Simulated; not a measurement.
Si2Mo: generalised stacking fault

Theory: DFT PBEsol, scalar-relativistic, plane waves, PAW. The runs took a 420 eV cutoff, a Γ-centred 15×15×3 mesh and Gaussian smearing (0.15 eV). No spin polarisation. Energies are free energies at this smearing, counted from the undisturbed cell; pressure is positive in compression.

Reference structure (relaxed at this level):

```
CELL_PARAMETERS angstrom
-3.19007 0.00000 0.00000
0.00000 -3.19007 0.00000
0.00000 0.00000 15.64277
ATOMIC_POSITIONS crystal
Si 0.00000 0.00000 0.04253
Si 0.50000 0.50000 0.79253
Si 0.00000 0.00000 0.54253
Si 0.50000 0.50000 0.29253
Si 0.00000 0.00000 0.20747
Si 0.50000 0.50000 0.95747
Si 0.00000 0.00000 0.70747
Si 0.50000 0.50000 0.45747
Mo 0.50000 0.50000 0.62500
Mo 0.00000 0.00000 0.37500
Mo 0.50000 0.50000 0.12500
Mo 0.00000 0.00000 0.87500
```

The cut lies on the cell's a–b face, a (0 0 1) plane (indices in the standard cell, whose axes needn't be the Cartesian ones shown) of area 10.18 Å², between layers 1.33 Å apart. Vector c is tilted by f times 1·a − 1·b (length 4.511 Å) with the atoms' Cartesian places fixed: one unrelaxed fault a cell. The cell is metallic on the mesh throughout.

Q: Over the sampled range (0.0000 to 0.3333), is the undisturbed cell the lowest point?

A: Yes, every other sampled point lies higher.

The scan:

| f | γ (mJ/m²) |
| --- | --- |
| 0.0000 | 0 |
| 0.0833 | 643 |
| 0.1667 | 3016 |
| 0.2500 | 8166 |
| 0.3333 | 17410 |

Cost: 5 runs of about 8.2 core-minutes in all, on Intel Xeon Processor @ 2.70GHz (shared hosts).